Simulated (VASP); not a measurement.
The system is TlCu2S2 (Thalcusite).

```
Tl Cu S
1.0
    -1.88855    1.88855    6.68955
     1.88855   -1.88855    6.68955
     1.88855    1.88855   -6.68955
Tl Cu S
1 2 2
Direct
  0.00000 0.00000 0.00000
  0.25000 0.75000 0.50000
  0.75000 0.25000 0.50000
  0.64000 0.64000 0.00000
  0.36000 0.36000 0.00000
```

```yaml
Program: VASP 6.6.1
Task: relaxation of cell and atoms
Functional: PBEsol
Dispersion: D3(BJ)
Potentials_or_basis: VASP PAW PBE potentials, release 64 (Tl_d, Cu, S)
Cutoff: 600 eV
k_mesh: 7 × 7 × 7
Occupations: fermi-dirac, width 0.05 eV
Spin: no spin polarisation
```

At the start: pressure -7.4 GPa; volume 19.09 Å³/atom.

Question: Where does the relaxation end?

Answer: Over 10 steps the energy falls by 51.0 meV/atom and the volume is 17.29 Å³/atom (-9.4 %); space group I4/mmm (No. 139, to 0.05 Å).

The path:
```csv
step,energy change (eV),largest force (eV/Å),pressure (GPa),volume (Å³)
1,0.0000,0.9319,-7.36,95.44
2,-0.2086,0.6078,3.90,83.82
3,-0.2522,0.0936,-0.05,86.89
4,-0.2521,0.0683,-0.26,87.06
5,-0.2536,0.0357,-0.19,86.88
6,-0.2547,0.0056,-0.11,86.67
7,-0.2539,0.0886,-0.04,86.23
8,-0.2549,0.0280,-0.16,86.55
9,-0.2549,0.0294,-0.05,86.53
10,-0.2550,0.0042,0.01,86.43
```

Final structure:
```
Tl Cu S
1.0
    -1.81925    1.81925    6.52862
     1.81925   -1.81925    6.52862
     1.81925    1.81925   -6.52862
Tl Cu S
1 2 2
Direct
  0.00000 0.00000 0.00000
  0.25000 0.75000 0.50000
  0.75000 0.25000 0.50000
  0.64159 0.64159 0.00000
  0.35841 0.35841 0.00000
```

Caveat: the PAW data sets were made with another functional, which shifts forces and pressure a little; the run has no spin polarisation; pairwise dispersion overbinds metals, which lowers pressure and volume.

The PBEsol+D3(BJ) cell relaxation behind this (5 atoms in its input) needed 50 min of wall time on one MPI rank of Intel Xeon Platinum 8375C (Ice Lake). Command: `mpirun -np 1 vasp_std > vasp.out`. The host was shared with other jobs, which can slow a run.
